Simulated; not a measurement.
# SrIr$_{2}$ in the program, settings compared

The input file (plane waves):

```yaml
crystal:
  lattice:
    - [0.0, 3.908278, 3.908278]
    - [3.908278, 0.0, 3.908278]
    - [3.908278, 3.908278, 0.0]
  atoms:
    - { symbol: Sr, position: [0.0, 0.0, 0.0] }
    - { symbol: Sr, position: [0.25, 0.25, 0.25] }
    - { symbol: Ir, position: [0.625, 0.625, 0.625] }
    - { symbol: Ir, position: [0.125, 0.625, 0.625] }
    - { symbol: Ir, position: [0.625, 0.625, 0.125] }
    - { symbol: Ir, position: [0.625, 0.125, 0.625] }
  symmetry: { tolerance: 0.0003 }
kpoints:
  mp_grid: { grid: [4, 4, 4], shift: [0, 0, 0] }
magnetization:
  spin_polarized: false
scf:
  occupations: { method: fermi_dirac }
hamiltonian:
  pseudopotentials: { kind: paw }
  xc: pbe
basis:
  ecutwfc: 420
output:
  forces: true
  stress: true
  eigenvalues: true
  write_density: true
  write_potential: true
  elf: true
  volumetric_format: npy
relax:
  max_steps: 40
  cell: {}
```

Run with:

```bash
dft run input.yaml --threads 1 --pin off --max-ram 2560MiB --backend cpu --events-out ev --progress --plain --runs-dir out
```

Origin of the cell: a database entry, scaled a little.

The smearing width isn't typed, so it takes its default of 0.1 eV.

Output of this run (shortened):

```
SCF iter   1: F=—  HF=-54831.217831 eV  Δρ=3.86e-3  dr2=7.93e-3  defer=1
SCF iter   2: F=—  HF=-54831.223064 eV  Δρ=2.34e-3  dr2=4.79e-3  defer=2
SCF iter   3: F=—  HF=-54831.222706 eV  Δρ=4.96e-4  dr2=2.51e-4  defer=2
SCF iter   4: F=—  HF=-54831.222663 eV  Δρ=1.54e-4  dr2=1.94e-5  defer=2
SCF iter   5: F=—  HF=-54831.222653 eV  Δρ=3.57e-5  dr2=2.13e-6  defer=2
SCF iter   6: F=—  HF=-54831.222653 eV  Δρ=1.66e-5  dr2=8.88e-7  defer=2
SCF iter   7: F=—  HF=-54831.222653 eV  Δρ=7.27e-6  dr2=1.88e-7  defer=2
SCF iter   8: F=-54831.222653 eV  HF=-54831.222653 eV  Δρ=1.96e-6  dr2=1.57e-8
relax step   1: F+E_penalty+E_count = -54831.222653 eV  Δ(F+E_penalty+E_count) = +0.000e0 eV  max|allowed force component| = 6.939e-18 eV/Å  Δτ_max = 0.0000 Å  P = -3.590 GPa  Ω = 119.395 Å³ […]
relax step   2: F+E_penalty+E_count = -54831.160960 eV  Δ(F+E_penalty+E_count) = +6.169e-2 eV  max|allowed force component| = 1.783e-17 eV/Å  Δτ_max = 0.0000 Å  P = +6.870 GPa  Ω = 111.527 Å³ […]
relax step   3: F+E_penalty+E_count = -54831.258317 eV  Δ(F+E_penalty+E_count) = -3.566e-2 eV  max|allowed force component| = 3.007e-17 eV/Å  Δτ_max = 0.0000 Å  P = -0.304 GPa  Ω = 116.573 Å³ […]
relax step   4: F+E_penalty+E_count = -54831.258606 eV  Δ(F+E_penalty+E_count) = -2.883e-4 eV  max|allowed force component| = 2.930e-17 eV/Å  Δτ_max = 0.0000 Å  P = -0.004 GPa  Ω = 116.334 Å³ […]
relax step   5: F+E_penalty+E_count = -54831.257849 eV  Δ(F+E_penalty+E_count) = +7.565e-4 eV  max|allowed force component| = 1.031e-17 eV/Å  Δτ_max = 0.0000 Å  P = +0.004 GPa  Ω = 116.334 Å³  stress off target by 4.23e-3 GPa […]
SCF 5 converged in 9 iterations: F = -54831.257849 eV  dr2 = 2.49e-17
basis re-selected at this cell: Δ(F+E_penalty+E_count) = +7.565e-4 eV, ΔP = +0.008 GPa vs the last step (what re-selecting the basis moved, of the pressure what is left beyond the Pulay corre […]
SCF converged after 9 iterations
Free energy (F): -54831.257849 eV
Harris-Foulkes:  -54831.257849 eV  (|F-HF|=2.91e-11)
Internal energy: -54831.072501 eV  (E = F + TS)
E sigma→0 (E₀):  -54831.165175 eV
Entropy (-TS):   -0.185348 eV (-30.891 meV/atom)
Fermi energy:    16.604058 eV
--- Per-component energies (eV) ---
  E_band       = -860.401522
  E_kinetic    = 2983.075941
  E_local      = -7796.246191  (includes V_loc(G=0)·N_el)
  E_nonlocal   = 700.479228
  E_hartree    = 2893.339721
  E_xc         = -1418.299208
  E_vxc        = -1524.022511  (∫ρ·V_xc dr)
  E_paw        = -42283.745378  (= ΣΔE_a)
  E_vpaw       = -1010.367658  (= ΣTr[D̂ρ^β])
  E_aug_tail   = 0.000227  (compensation charges beyond the density's cutoff)
  E_ewald      = -9909.676841
  E_smearing   = -0.185348  (= −TS)
  Σ components = -54831.257849   (vs F -54831.257849, Δ=0.00e0)
--- Forces (eV/Å), atoms counted from 1 ---
  atom   1  Sr    -0.000000    -0.000000    -0.000000
  atom   2  Sr    -0.000000     0.000000     0.000000
  atom   3  Ir     0.000000    -0.000000     0.000000
  atom   4  Ir     0.000000    -0.000000     0.000000
  atom   5  Ir     0.000000    -0.000000    -0.000000
  atom   6  Ir     0.000000     0.000000    -0.000000
  max |Σ_I F_I| component: 9.25e-18 eV/Å
--- Stress (GPa, compression-positive) ---
        0.004231       0.000000       0.000000
        0.000000       0.004231       0.000000
        0.000000       0.000000       0.004231
  P = ⅓ Tr σ = 0.0042 GPa (0.042 kbar)
--- Relaxed structure (4 steps of the walk, 3 accepted, 1 SCFs on fresh bases) ---
  F+E_penalty+E_count = -54831.257849 eV   max|allowed force component| = 1.031e-17 eV/Å   (the final SCF, on the basis selected at the relaxed cell)
  cell:  # Å, volume = 116.3335 Å³
    - [0.0, 3.874583, 3.874583]
    - [3.874583, 0.0, 3.874583]
    - [3.874583, 3.874583, 0.0]
  atoms:
    - { symbol: Sr, position: [0.0, 0.0, 0.0] }
    - { symbol: Sr, position: [0.25, 0.25, 0.25] }
    - { symbol: Ir, position: [0.625, 0.625, 0.625] }
    - { symbol: Ir, position: [0.125, 0.625, 0.625] }
    - { symbol: Ir, position: [0.625, 0.625, 0.125] }
    - { symbol: Ir, position: [0.625, 0.125, 0.625] }
```

The same input was run again with these changes:

1. `kpoints.mp_grid.grid` [4, 4, 4] → [3, 3, 3]; `basis.ecutwfc` 420 → "600 eV"; `hamiltonian.xc` pbe → rpbe
2. `hamiltonian.hubbard` default → { sites: [{ species: Ir, l: d, u_eff: 1.0 }], double_counting: fll }
3. `hamiltonian.hubbard` default → { sites: [{ species: Ir, l: d, u_eff: 6.0 }], double_counting: fll }
4. `relax.max_displacement` default → 2.0; `scf.max_iter` default → 50

| run | end | SCF iterations | volume (Å³/atom) | max force component (eV/Å) | moment (μB) | ΔE(σ→0) (meV/atom) |
| --- | --- | --- | --- | --- | --- | --- |
| base | converged | 38 | 19.39 | 0.000 | – | 0 |
| 1 | converged | 30 | 19.85 | 0.000 | – | – |
| 2 | converged | 33 | 19.36 | 0.000 | – | – |
| 3 | converged | 34 | 19.39 | 0.000 | – | – |
| 4 | converged | 38 | 19.39 | 0.000 | – | 0.00 |

Energies are compared only where functional, datasets, charge and starting cell are the same.

Not properties of the system: run 1 (too coarse or loose: `kpoints.mp_grid.grid` = [3, 3, 3]).

Caveats of the base run: no moments, though an odd count or open d shells may carry them; no spin-orbit coupling, though heavy elements are present; the k mesh is coarse if the cell is a metal; the relaxation held the start's symmetry, so the end may be a saddle point.

Run 1: forces of this functional can be a tenth off on datasets made under PBE.

Time of the base run: 15 s on 1 thread of Intel(R) Xeon(R) Platinum 8375C CPU @ 2.90GHz (Ice Lake) (shared host), peak memory 0.46 GiB, from the program's own first density.
